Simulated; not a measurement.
Energy ranking of GaGeTe structures

All numbers below come from DFT PBE, scalar-relativistic, plane waves, PAW. Settings: cutoff 420 eV, Γ-centred meshes spaced at most about 0.3 Å⁻¹, and about 0.25 Å⁻¹ or finer for metals (2π included), Gaussian smearing. No spin polarisation.

Formation energies are uncorrected and refer to the elements' standard structures at the same level.

All energies are static (0 K, no zero-point motion). Only the structures computed here compete, so a lower one can exist. Weakly bound directions are ill-defined at this level, which has no dispersion term (R-3m, P4mm), and this can change margins and order among such cells. These runs have no spin–orbit coupling, which can matter for Te. Kohn–Sham gaps at this level usually fall short of measured ones. The missing spin–orbit coupling can work the other way here. In P4mm, P4/mmm at 26.7 Å³/atom, P4/mmm at 33.9 Å³/atom an odd number of electrons in the primitive cell allows no gap without spin; a larger cell or a magnetic state could open one. The reference form of Te is held partly by dispersion forces, which this level lacks.

Invented guesses and database cells were relaxed alike, and ends that match in structure were merged. ΔE counts from the first row. Coordination counts Ge or Te atoms around Ga (for each partner element, those within 1.25 times its shortest distance or 1.15 times the sum of covalent radii, where it is the nearest in units of that sum or under 1.3). The ends were matched against large subsets of the Crystallography Open Database and the Materials Project, so a missing match doesn't prove that a structure is unreported.

```json
{"#": "1", "reached from": "a Materials Project cell", "type and space group": "R-3m (No. 166)", "atoms": "6", "Å³/atom": "30.6", "coordination": "Ga 4", "ΔE (meV/atom)": "0", "gap on mesh (eV)": "0.29", "in databases": "Materials Project"}
{"#": "2", "reached from": "random cell", "type and space group": "P4mm (No. 99)", "atoms": "3", "Å³/atom": "28.7", "coordination": "Ga 8", "ΔE (meV/atom)": "396", "gap on mesh (eV)": "0.00", "in databases": "no match"}
{"#": "3", "reached from": "random cell", "type and space group": "P4/mmm (No. 123)", "atoms": "3", "Å³/atom": "26.7", "coordination": "Ga 4", "ΔE (meV/atom)": "446", "gap on mesh (eV)": "0.00", "in databases": "no match"}
{"#": "4", "reached from": "random cell", "type and space group": "P4/mmm (No. 123)", "atoms": "3", "Å³/atom": "33.9", "coordination": "Ga 2", "ΔE (meV/atom)": "664", "gap on mesh (eV)": "0.00", "in databases": "no match"}
```

The lowest: Space group R-3m (No. 166), trigonal, a = 4.119 Å, c = 37.491 Å. Ga is surrounded by 1 Ge at 2.47 Å and 3 Te at 2.70 Å; Ge has 1 Ga at 2.47 Å and 3 Ge at 2.51 Å; Te is surrounded by 3 Ga at 2.70 Å. Its energy over the elements is −0.248 eV/atom. A negative formation energy is needed for stability but isn't enough: competing phases decide. Materials Project cells can be hypothetical, and an observed structure of this formula, if there is one, may be missing.

```yaml
crystal:
  lattice:
    - [2.05971, 1.18917, 12.49711]
    - [-2.05971, 1.18917, 12.49711]
    - [0.00000, -2.37835, 12.49711]
  atoms:
    - { symbol: Ga, position: [0.25666, 0.25666, 0.25666] }
    - { symbol: Ga, position: [0.74333, 0.74333, 0.74333] }
    - { symbol: Ge, position: [0.32256, 0.32256, 0.32256] }
    - { symbol: Ge, position: [0.67744, 0.67744, 0.67744] }
    - { symbol: Te, position: [0.11058, 0.11058, 0.11058] }
    - { symbol: Te, position: [0.88942, 0.88942, 0.88942] }
```

The second: Space group P4mm (No. 99), tetragonal, a = 3.701 Å, c = 6.276 Å. Ga is surrounded by 4 Ge at 2.81 Å, 4 Te at 3.11 Å and 4 Ga at 3.70 Å; Ge has 1 Te at 2.70 Å and 4 Ga at 2.81 Å; around Te lie 1 Ge at 2.70 Å and 4 Ga at 3.11 Å. Counting Ge or Te atoms around Ga, the first has Ga 4 and the second has Ga 8. The first holds Ge–Ge nets (shortest 2.51 Å); in the second the shortest Ge–Ge distance is 3.70 Å. Cells relaxed within their symmetry can be saddle points. Some types were kept out of the candidates beforehand, so the set may lack a known form.
